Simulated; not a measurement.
**Structures of Be₄B: which is lowest?**

Plane-wave DFT with scalar-relativistic PAW potentials, cutoff 420 eV, Γ-centred meshes chosen by cell and gap, Gaussian smearing with energies taken to zero width. Every cell was relaxed (cell and atoms) in a run of its own, within the symmetry of its start. Functional: PBE.

Relaxed structures (starts from databases or built by putting these elements on another compound's sites):
A. P4/nmm, 10 atoms in the computed cell, a = 3.347 Å, c = 7.008 Å; sites (symmetry × multiplicity) Be -4m2 × 2 + 2mm. × 4 + 4mm × 2, B 4mm × 2; start: database
B. I4/m, 5 atoms in the computed cell, a = 4.903 Å, c = 3.116 Å; sites (symmetry × multiplicity) Be m.. × 8, B 4/m.. × 2; start: built

Question: Rank them by energy. Could pressure change the order?

Answer:
| structure | group | E − E(lowest) (meV/atom) | V (Å³/atom) | gap on mesh (eV) |
| --- | --- | --- | --- | --- |
| A | P4/nmm | 0.0 | 7.85 | 0.00 |
| B | I4/m | 315 | 7.49 | 0.00 |

A is lowest, 315 meV/atom under B. B is denser by 0.36 Å³/atom, so pressure favours it: ΔE/ΔV, with ΔE in eV and 1 eV/Å³ = 160.2 GPa, gives about 140 GPa for equal enthalpy if both cells were rigid; at such pressures compression changes ΔV much, so this is a scale only. Other structures may lie lower than all of these, and vibrations aren't counted.

Time and hardware: of two timed runs behind this (PBE cell relaxation; inputs of 5 to 10 atoms), the shorter took 74 s of wall time and the longer 75 s, on one thread of Arm Neoverse V2 or Intel Xeon Platinum 8488C (Sapphire Rapids). The hosts were shared, so the times are rough. The program was a development build.
